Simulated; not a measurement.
# MgRh under compression and expansion

Space group Pm-3m (No. 221). a = 3.099 Å, b = 3.099 Å, c = 3.099 Å, α = 90.00°, β = 90.00°, γ = 90.00°
```csv
atom,site,symmetry,x,y,z
Mg,1a,m-3m,0.0000,0.0000,0.0000
Rh,1b,m-3m,0.5000,0.5000,0.5000
```

The runs use the primitive cell with vectors (3.099, 0.000, 0.000), (0.000, 3.099, 0.000), (0.000, 0.000, 3.099) Å, to which the k mesh refers.

It takes space group Pm-3m (No. 221, cubic). The conventional cell has a = 3.099 Å, b = 3.099 Å, c = 3.099 Å, α = 90.00°, β = 90.00°, γ = 90.00°. Mg (site symmetry m-3m) has 8 Rh at 2.68 Å as nearest neighbours. Rh (site symmetry m-3m) has 8 Mg at 2.68 Å as nearest neighbours.

The cell comes from COD entry 1539836, which wasn't checked; take it as a given geometry.

Spin polarisation is left out, and whether a magnetic state lies lower isn't shown here.

All numbers are computed: DFT, LDA, all-electron LAPW, scalar-relativistic; DFT, LDA, PAW with the program's default frozen-core files, scalar-relativistic.

For LAPW: a Γ-centred 13×13×13 k mesh, Fermi–Dirac smearing of 0.05 eV, basis error target 0.25 meV/atom, no spin polarisation. PAW takes a cutoff of 420 eV at this cell (files made with PBE, cores remade for this functional). The runs share mesh, smearing and spin set-up. Plane-wave (PAW) pressures include the program's estimate of the Pulay term.

The cell above is scaled evenly, with fractional coordinates and shape held.

```tsv
V/V(cell)	V (Å³/atom)	P, LAPW (GPa)	P, PAW (GPa)
0.9400	13.991	?	?
0.9800	14.586	-3.89	-3.94
1.0000	14.884	-6.24	-6.29
1.0100	15.033	-7.32	-7.37
1.0400	15.479	-10.20	-10.25
```

**Question.** Fill in the row V/V(cell) = 0.9400.

**Answer.** P, LAPW (GPa) = 1.72, P, PAW (GPa) = 1.66.

**Question.** What do Birch–Murnaghan fits to the pressures give?

**Answer.** LAPW: V0 = 14.16 Å³/atom, B0 = 140 GPa, B0′ = 4.5; PAW: V0 = 14.15 Å³/atom, B0 = 140 GPa, B0′ = 4.5.

PAW's V0 lies -0.04 % from the all-electron value and its B0 0.1 %. Symmetry fixes shape and coordinates here, so this is the relaxed modulus.

Time and hardware: 10 timed runs behind this (inputs of 2 atoms) needed 1.8 to 30 s of wall time each (median 10 s), on one thread of Arm Neoverse V1 or Intel Xeon 6975P-C (Granite Rapids). Launch command: `dft run input.yaml --threads 1 --pin off --max-ram 3072MiB --backend cpu --events-out ev --progress --plain --runs-dir out`. The hosts were shared, so the times are rough. The program was a development build.
